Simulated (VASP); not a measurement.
Input of a VASP 6.6.1 run:

INCAR

```
ALGO = Normal
EDIFF = 1E-7
EDIFFG = -0.005
ENCUT = 600
GGA = PS
IBRION = 2
ISIF = 3
ISMEAR = 0
LASPH = T
LCHARG = F
LREAL = F
LWAVE = F
NELM = 60
NSW = 90
PREC = Accurate
SIGMA = 0.02
```

The input KPOINTS:

```
k-points
0
Gamma
  4 4 4
```

File POSCAR:

```
SnS
1.0
    2.0740000000     -5.7400000000      0.0000000000
    2.0740000000      5.7400000000      0.0000000000
    0.0000000000      0.0000000000      4.1770000000
Sn S
2 2
Direct
    0.8800000000      0.1200000000      0.2500000000
    0.1200000000      0.8800000000      0.7500000000
    0.6510000000      0.3490000000      0.2500000000
    0.3490000000      0.6510000000      0.7500000000
```

Potentials or basis: VASP PAW PBE potentials, release 64 (Sn_d, S).

Launch:

```console
$ cat potpaw_PBE.64/Sn_d/POTCAR potpaw_PBE.64/S/POTCAR > POTCAR
$ mpirun -np 1 vasp_std > vasp.out
```

Predict the relaxed cell.

a = 6.021 Å, b = 6.021 Å, c = 4.039 Å, α = 90.00°, β = 90.00°, γ = 140.81°.

Estimate the space group after relaxing (to 0.05 Å).

Cmcm (No. 63).

Predict the relaxed volume.

23.13 Å³/atom.

What does it give for the band gap on the k mesh?

0.26 eV, indirect (least direct gap 0.99 eV).

Final structure:
```
CELL_PARAMETERS angstrom
2.01914 -5.67227 0.00000
2.01914 5.67227 0.00000
0.00000 0.00000 4.03918
ATOMIC_POSITIONS crystal
Sn 0.87536 0.12464 0.25000
Sn 0.12464 0.87536 0.75000
S 0.64726 0.35274 0.25000
S 0.35274 0.64726 0.75000
```

Caveat: the PAW data sets were made with another functional, which shifts forces and pressure a little; spin-orbit coupling is left out, which moves the levels of the heavy elements. A k mesh can miss the band edges.

Cost: the PBEsol cell relaxation behind this (4 atoms in its input) took 6.4 min of wall time on one MPI rank of Intel Xeon 6975P-C (Granite Rapids). The host was shared with other jobs, which can slow a run.
